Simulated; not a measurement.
The system is Ga2O3.

```
Ga O
1.0
     2.31792    1.25813    4.47427
    -2.55099    1.42870    4.54915
     0.03118   -3.00436    4.61371
Ga O
4 6
Direct
  0.35532 0.35765 0.35486
  0.14258 0.14427 0.14809
  0.64685 0.64193 0.64522
  0.85929 0.85231 0.85450
  0.55159 0.94818 0.25058
  0.24989 0.55250 0.94857
  0.94469 0.25449 0.54970
  0.44761 0.05485 0.74695
  0.74922 0.44350 0.05594
  0.05295 0.75033 0.44558
```

The cell isn't the ideal one: cell sheared at random, sigma 0.03, atoms nudged by 0.01 Å.

| Quantity | Value |
| --- | --- |
| Program | unnamed code |
| Task | relaxation of cell and atoms |
| Functional | PBEsol |
| Dispersion | D3(BJ)-ATM |
| Potentials or basis | built-in PAW |
| Cutoff | 420 eV (not typed: the program's choice for these potentials) |
| k mesh | 7 × 7 × 6 |
| Occupations | fermi-dirac, width 0.05 eV |
| Spin | no spin polarisation |

At the start: volume 9.60 Å³/atom.

Problem. Where does the relaxation end?

Solution. It ends after 8 steps and the volume is 9.59 Å³/atom (-0.1 %); space group R-3c (No. 167, to 0.05 Å).

Step by step:
```csv
step,energy change (eV),largest force (eV/Å),volume (Å³)
1,0.0000,0.9526,96.04
2,-0.3117,0.6082,96.13
3,-0.3973,0.0135,95.90
4,-0.3980,0.0023,95.86
5,-0.4132,0.0051,95.86
6,-0.4139,0.0040,95.94
7,-0.4139,0.0009,95.95
8,-0.4144,0.0008,95.95
```

Final structure:
```cif
data_structure
_symmetry_space_group_name_H-M 'P 1'
_symmetry_Int_Tables_number 1
_cell_length_a 5.3083
_cell_length_b 5.3091
_cell_length_c 5.3094
_cell_angle_alpha 55.981
_cell_angle_beta 55.974
_cell_angle_gamma 55.980
_cell_volume 95.95
loop_
_atom_site_label
_atom_site_type_symbol
_atom_site_fract_x
_atom_site_fract_y
_atom_site_fract_z
_atom_site_occupancy
Ga1 Ga 0.35575 0.35571 0.35578 1
Ga2 Ga 0.14424 0.14426 0.14426 1
Ga3 Ga 0.64425 0.64429 0.64422 1
Ga4 Ga 0.85576 0.85574 0.85574 1
O1 O 0.55279 0.94723 0.24999 1
O2 O 0.25000 0.55278 0.94722 1
O3 O 0.94721 0.25001 0.55278 1
O4 O 0.44721 0.05277 0.75001 1
O5 O 0.75000 0.44722 0.05278 1
O6 O 0.05279 0.74999 0.44722 1
```

Caveat: the plane-wave basis is chosen anew once the cell has moved, so the energies of steps on either side of that aren't comparable; the pressure holds a Pulay correction of +0.9 GPa for the finite cutoff; the PAW data sets come from PBE, with cores solved anew for the run's functional, which leaves a small shift of forces and pressure.

Run time: the run behind this (10 atoms in its input) took 3.6 min of wall time on 4 threads of Arm Neoverse V1, with a peak memory of 0.85 GiB. Launch command: `dft run input.yaml --threads 4 --pin off --max-ram 11264MiB --backend cpu --events-out ev --progress --plain --runs-dir out`. The host was shared, so the time is rough. The program was a development build.
